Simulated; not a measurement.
# TiNi under changes of volume

One of the cells (13.340 Å³/atom); the others are scaled copies at fixed shape and fractional positions:

```
CELL_PARAMETERS angstrom
2.98807 0.00000 0.00000
0.00000 2.98807 0.00000
0.00000 0.00000 2.98807
ATOMIC_POSITIONS crystal
Ni 0.00000 0.00000 0.00000
Ti 0.50000 0.50000 0.50000
```

The cell comes from a database or a generator and needn't be the stable form of this composition.

| Property | Result |
| --- | --- |
| Program | unnamed code |
| Functional | PBEsol |
| Potentials or basis | built-in PAW |
| Cutoff | 420 eV (not typed: the program's choice for these potentials) |
| k mesh | 9 × 9 × 9 |
| Occupations | fermi-dirac, width 0.05 eV |
| Spin | collinear spin, ferromagnetic start |
| Starting moments | [1.0, 1.0] μB |

```csv
volume (Å³/atom),energy over the lowest point (meV/atom),pressure (GPa)
12.539,13.83,8.4
12.806,3.56,4.2
13.073,0.00,0.4
13.340,?,?
13.606,10.34,-6.1
13.873,23.09,-8.9
14.140,40.21,-11.4
```

Question: What does the run at 13.340 Å³/atom give?

Answer: Energy over the lowest point 2.46 meV/atom; pressure -3.1 GPa.

Worked out: A Birch-Murnaghan fit of order 3 (a polynomial in V^(-2/3)) to the other rows has its minimum at 13.09 Å³/atom with B0 = V·E''(V) = 176 GPa and B' = 4.3. It gives 2.48 meV/atom at 13.340 Å³/atom, against the run's 2.46, and -dE/dV = -3.2 GPa, against -3.1.

Energies are extrapolated to zero smearing.

Caveats: the PAW data sets come from PBE, with cores solved anew for the run's functional, which leaves a small shift of forces and pressure; the starting moments weren't kept.

Run times: 7 timed runs behind this (PBEsol single point; inputs of 2 atoms) took 2.6 to 3.4 s of wall time each (median 2.9 s), on 2 threads of Arm Neoverse V1. Launch command: `dft run input.yaml --threads 2 --pin off --max-ram 5632MiB --backend cpu --events-out ev --progress --plain --runs-dir out`. The hosts were shared, and the program was a development build.
